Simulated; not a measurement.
Structure from Materials Project entry mp-623 (possibly hypothetical), not relaxed further.

HgPt: DFT, PBE, all-electron LAPW, scalar-relativistic.

Command: `dft run input.yaml --threads 1 --pin off --max-ram 2048MiB --backend cpu --events-out ev --progress --plain --runs-dir out` The run took 43 s on 1 thread of Intel(R) Xeon(R) 6975P-C (Granite Rapids), on a shared host.

```yaml
crystal:
  lattice:
    - [3.023661, 0.0, 0.0]
    - [0.0, 3.023661, 0.0]
    - [0.0, 0.0, 3.98766]
  atoms:
    - { symbol: Hg, position: [0.0, 0.0, 0.0] }
    - { symbol: Pt, position: [0.5, 0.5, 0.5] }
kpoints:
  mp_grid: { grid: [12, 12, 9] }
  band_path:
    path:
      - [0.0, 0.0, 0.0]
      - [0.0, 0.5, 0.0]
      - [0.5, 0.5, 0.0]
      - [0.0, 0.0, 0.0]
      - [0.0, 0.0, 0.5]
      - [0.0, 0.5, 0.5]
      - [0.5, 0.5, 0.5]
      - [0.0, 0.0, 0.5]
      - [0.0, 0.5, 0.0]
    npoints: 14
scf:
  occupations: { method: fermi_dirac, width: 0.05 }
hamiltonian:
  xc: pbe
  pseudopotentials: { kind: all_electron, lapw: { basis_error: 0.001 } }
output:
  forces: true
  stress: true
  eigenvalues: true
  populations: true
  dos: { projected: true, de: 0.2, e_range: [-14, 8] }
```

Output:

```
Hg: projections on atomic orbitals take those of the free atom 1s2 2s2 2p6 3s2 3p6 3d10 4s2 4p6 4d10 4f14 5s2 5p6 5d10 6s2, of charge +0.00 (hamiltonian.pseudopotentials.projection_atoms)
Pt: projections on atomic orbitals take those of the free atom 1s2 2s2 2p6 3s2 3p6 3d10 4s2 4p6 4d10 4f14 5s2 5p6 5d9 6s1, of charge +0.00 (hamiltonian.pseudopotentials.projection_atoms)
LAPW: plane waves up to 7.936 Å⁻¹, error target 1.0e-3 eV per atom; small_component_spin mean_spin; Pt in spheres of 1.459 Å, 42 of its electrons in bands, Dirac shells []; Hg in spheres of 1.465 Å, 34 of its electrons in bands, Dirac shells []
Engine: dft
Pseudopotentials: kind: all_electron
Pseudopotential: Hg, LAPW, valence charge 34, Koelling and Harmon's equation, gaussian nucleus
Pseudopotential: Pt, LAPW, valence charge 42, Koelling and Harmon's equation, gaussian nucleus
Functional definition: PBE
  parameter kappa = 0.804
  parameter beta = 0.06672455060314922
  exchange = pbe_x(kappa = kappa, mu = beta*pi^2/3)
  correlation = pbe_c(beta = beta)
Crystal: 2 atoms, lattice volume = 36.457 Å³
Basis set: ecut = 239.95152674421985 eV, 311 PW (Γ), exchange–correlation at level 2
Bands: 46, of which v1, the nominal top of the filled ones, is band 38 counted from 1 (37 counted from 0)
Symmetry: 16 space group operations
Space group: P4/mmm (ITA 123), of the structure as read, at distance tolerance 3.3e-5 Å
k-points: 140 of 1296
Non-local potential: Hg, projectors of the file, none
Non-local potential: Pt, projectors of the file, none
Initial density: superposition of atomic densities (chi_scale 0.1, normalization cell, long waves kept (reshape's long-wave potential 0.00 eV rms))
Initial wavefunctions: plane waves of lowest kinetic energy (no species holds an atomic orbital)
Functional: x = pbe(κ = 0.804, μ = 0.2195149727645171), c = pbe(β = 0.06672455060314922)
iter 1 solved again at ethr=4.34e-4 eV; its pass at ethr=1.00e-1 eV (dr2=3.30e-1 eV) is discarded
SCF iter   1: F=—  HF=-1034787.388789 eV  |F-HF|=—  |Δ(HF+E_count)|=         —  Δρ=2.28e-2  dr2=3.30e-1  ethr=4.34e-4  ⟨swp⟩=2.8  Hψ=39544  notcnv=0
preconditioner: auto → LDOS  [metal: Δε(μ)=0.049 eV  Ē_g=14.518 eV  σ=0.050 eV  W_gap=0.24  n_scr=18 (ndim 8)  ℏωp=28.8 eV  f_vac=0.021  D(μ)=0.70/eV (n_scr^D=2)  β→1.0]
iter 2 solved again at ethr=1.02e-5 eV; its pass at ethr=4.34e-4 eV (dr2=7.77e-3 eV) is discarded
SCF iter   2: F=—  HF=-1034787.318114 eV  |F-HF|=—  |Δ(HF+E_count)|=   7.07e-2  Δρ=4.44e-3  dr2=7.77e-3  ethr=1.02e-5  ⟨swp⟩=2.0  Hψ=33519  notcnv=0
preconditioner: auto → Kerker (q_TF=auto, 3.084 Å⁻¹)  [metal: Δε(μ)=0.027 eV  Ē_g=15.160 eV  σ=0.050 eV  W_gap=0.13  n_scr=18 (ndim 8)  ℏωp=28.8 eV  f_vac=0.009  D(μ)=0.85/eV (n_scr^D=2)  β→0.5]
SCF iter   3: F=—  HF=-1034787.105384 eV  |F-HF|=—  |Δ(HF+E_count)|=   2.13e-1  Δρ=6.08e-3  dr2=1.58e-2  ethr=1.02e-5  ⟨swp⟩=3.0  Hψ=21305  notcnv=0
SCF iter   4: F=—  HF=-1034787.098044 eV  |F-HF|=—  |Δ(HF+E_count)|=         —  Δρ=3.89e-3  dr2=1.07e-2  ethr=1.02e-5  ⟨swp⟩=2.0  Hψ=18634  notcnv=0
the basis was enlarged: its passes take 101.0 KiB over the memory plan, 1 of 1 planned eigensolver slots
SCF iter   5: F=—  HF=-1034787.095704 eV  |F-HF|=—  |Δ(HF+E_count)|=   2.34e-3  Δρ=1.64e-3  dr2=1.32e-3  ethr=1.02e-5  ⟨swp⟩=2.0  Hψ=18490  notcnv=0
SCF iter   6: F=—  HF=-1034787.095997 eV  |F-HF|=—  |Δ(HF+E_count)|=   2.93e-4  Δρ=7.98e-4  dr2=3.57e-4  ethr=1.73e-6  ⟨swp⟩=2.0  Hψ=18632  notcnv=0
SCF iter   7: F=—  HF=-1034787.096069 eV  |F-HF|=—  |Δ(HF+E_count)|=   7.23e-5  Δρ=2.82e-4  dr2=3.78e-5  ethr=4.70e-7  ⟨swp⟩=2.0  Hψ=18626  notcnv=0
SCF iter   8: F=—  HF=-1034787.096068 eV  |F-HF|=—  |Δ(HF+E_count)|=   1.66e-6  Δρ=8.14e-5  dr2=3.51e-6  ethr=4.97e-8  ⟨swp⟩=2.0  Hψ=18632  notcnv=0
SCF iter   9: F=—  HF=-1034787.096067 eV  |F-HF|=—  |Δ(HF+E_count)|=   1.85e-7  Δρ=2.24e-5  dr2=3.84e-7  ethr=4.62e-9  ⟨swp⟩=2.0  Hψ=18632  notcnv=0
SCF iter  10: F=—  HF=-1034787.096067 eV  |F-HF|=—  |Δ(HF+E_count)|=   3.79e-7  Δρ=1.65e-5  dr2=1.75e-7  ethr=5.05e-10  ⟨swp⟩=2.0  Hψ=18632  notcnv=0
SCF iter  11: F=-1034787.096067 eV  HF=-1034787.096067 eV  |F-HF|=5.94e-9  |Δ(HF+E_count)|=   4.96e-8  Δρ=5.95e-6  dr2=1.66e-8  ethr=2.31e-10  ⟨swp⟩=2.0  Hψ=18633  notcnv=0
SCF 1 converged in 11 iterations: F = -1034787.096067 eV  dr2 = 1.66e-8
NSCF: frozen V_eff on 113 k-points
SCF converged after 11 iterations
Free energy (F): -1034787.096067 eV
Harris-Foulkes:  -1034787.096067 eV  (|F-HF|=5.94e-9)
Internal energy: -1034787.090313 eV  (E = F + TS)
E sigma→0 (E₀):  -1034787.093190 eV
Entropy (-TS):   -0.005753 eV (-2.877 meV/atom)
Fermi energy:    23.588728 eV
--- Per-component energies (eV) ---
  E_band       = -4682.796655
  E_kinetic    = 1179614.089295
  E_xc         = -19830.344874
  E_electrostatic = -2194570.834734  (all electrons and nuclei)
  E_smearing   = -0.005753  (= −TS)
  E_closure    = -0.000000  (closes the sum)
  E_atoms      = -1034780.890242  (free atoms, spherical and without spin; not in F)
  Σ components = -1034787.096067   (vs F -1034787.096067, Δ=0.00e0)
  Basis errors (estimates in eV, not in F): energy 2.6e-4 per atom: plane waves 2.1e-4 (1.1e-4 summed), levels above the bands 1.9e-138, relativity 6.3e-8, radial functions 4.4e-5, core shells 1.6e-6; eigenvalues (radial functions only) 1.4e-5; not estimated: angular momenta, meshes, grids; target (lapw.basis_error) 1.0e-3; muffin-tin radii Pt 1.459 Å, Hg 1.465 Å
--- Forces (eV/Å), atoms counted from 1 ---
  atom   1  Hg     0.00000000     0.00000000     0.00000000
  atom   2  Pt    -0.00000000    -0.00000000     0.00000000
  max |Σ_I F_I| component: 1.14e-29 eV/Å
--- Stress (GPa, compression-positive) ---
       -1.147880      -0.000000      -0.000000
       -0.000000      -1.147880      -0.000000
       -0.000000      -0.000000      -1.742378
  P = ⅓ Tr σ = -1.3460 GPa (-13.460 kbar)
--- Band table (eV; the first three rows and the last of 140) ---
  k-point 0: bands = ["-278.8872", "-278.8872", "-278.8833", "-278.8793", "-278.8381", "-91.3723", "-74.0867", "-69.3300", "-69.3300", "-69.3240", "-69.3215", "-69.3105", "-69.3105", "-69.3052", "-42.6284", "-42.6208", "-42.6208", "-42.6164", "-42.5995", "-42.5850", "-42.5850", "-39.8114", "-39.8114", "-39.8005", "-28.3536", "-28.2859", "-28.2859", "13.7585", "15.3017", "15.5396", "16.8444", "16.8444", "17.3856", "20.0069", "20.7430", "22.5059", "22.5059", "22.8180", "25.0296", "29.3684", "31.9991", "31.9991", "37.6792", "38.8135", "40.8177", "40.9354"]
  k-point 1: bands = ["-278.8872", "-278.8872", "-278.8833", "-278.8793", "-278.8381", "-91.3723", "-74.0867", "-69.3300", "-69.3300", "-69.3240", "-69.3215", "-69.3105", "-69.3105", "-69.3052", "-42.6284", "-42.6208", "-42.6208", "-42.6164", "-42.5995", "-42.5850", "-42.5850", "-39.8114", "-39.8114", "-39.8006", "-28.3540", "-28.2860", "-28.2860", "13.8968", "15.3208", "15.5957", "16.8626", "16.8626", "17.3917", "19.9649", "20.6346", "22.3997", "22.3997", "22.8040", "24.0798", "30.6135", "32.3140", "32.3140", "37.7819", "38.6893", "40.7899", "40.8658"]
  k-point 2: bands = ["-278.8872", "-278.8872", "-278.8833", "-278.8793", "-278.8381", "-91.3723", "-74.0867", "-69.3300", "-69.3300", "-69.3240", "-69.3215", "-69.3105", "-69.3105", "-69.3052", "-42.6284", "-42.6208", "-42.6208", "-42.6164", "-42.5995", "-42.5850", "-42.5850", "-39.8114", "-39.8114", "-39.8007", "-28.3551", "-28.2860", "-28.2860", "14.2865", "15.3706", "15.7679", "16.9104", "16.9104", "17.4073", "19.8579", "20.2094", "22.1430", "22.1430", "22.6200", "22.7685", "33.0709", "33.1952", "33.1952", "38.0531", "38.3557", "39.9989", "40.4740"]
  k-point 139: bands = ["-278.8872", "-278.8872", "-278.8833", "-278.8793", "-278.8381", "-91.3700", "-74.0807", "-69.3301", "-69.3301", "-69.3240", "-69.3215", "-69.3106", "-69.3106", "-69.3052", "-42.6280", "-42.6213", "-42.6213", "-42.6161", "-42.5996", "-42.5849", "-42.5849", "-39.8515", "-39.8515", "-39.7940", "-28.3717", "-28.3717", "-28.3403", "15.5598", "16.0834", "16.0834", "17.2423", "18.0736", "19.2300", "19.7081", "19.7081", "22.0604", "23.6456", "25.2533", "28.4631", "28.6017", "28.6017", "30.0261", "30.0261", "30.9248", "32.5063", "44.9430"]
--- Löwdin populations: 2 sites ---
  site symbol       q [e]
     0     Hg     79.1911
     1     Pt     78.3661
  spilling = 0.002803 (of n_electrons = 158.000000)
```

populations.tsv:

```
# site	symbol	l	j	q
# orbitals = lowdin
# n_electrons = 158.000000
# spilling = 0.002803
# projection_atom_Hg: 1s2 2s2 2p6 3s2 3p6 3d10 4s2 4p6 4d10 4f14 5s2 5p6 5d10 6s2
# projection_atom_Pt: 1s2 2s2 2p6 3s2 3p6 3d10 4s2 4p6 4d10 4f14 5s2 5p6 5d9 6s1
0	Hg	0_1S	-	2.000000
0	Hg	0_2S	-	1.999997
0	Hg	0_3S	-	1.999959
0	Hg	0_4S	-	1.999605
0	Hg	0_5S	-	1.994559
0	Hg	0_6S	-	1.266470
0	Hg	1_2P	-	6.000000
0	Hg	1_3P	-	6.000000
0	Hg	1_4P	-	5.999993
0	Hg	1_5P	-	5.999237
0	Hg	2_3D	-	10.000000
0	Hg	2_4D	-	9.999998
0	Hg	2_5D	-	9.931258
0	Hg	3_4F	-	13.999998
1	Pt	0_1S	-	2.000000
1	Pt	0_2S	-	1.999998
1	Pt	0_3S	-	1.999969
1	Pt	0_4S	-	1.999689
1	Pt	0_5S	-	1.995167
1	Pt	0_6S	-	1.081268
1	Pt	1_2P	-	6.000000
1	Pt	1_3P	-	6.000000
1	Pt	1_4P	-	5.999994
1	Pt	1_5P	-	5.999295
1	Pt	2_3D	-	10.000000
1	Pt	2_4D	-	9.999998
1	Pt	2_5D	-	9.290688
1	Pt	3_4F	-	13.999995
```
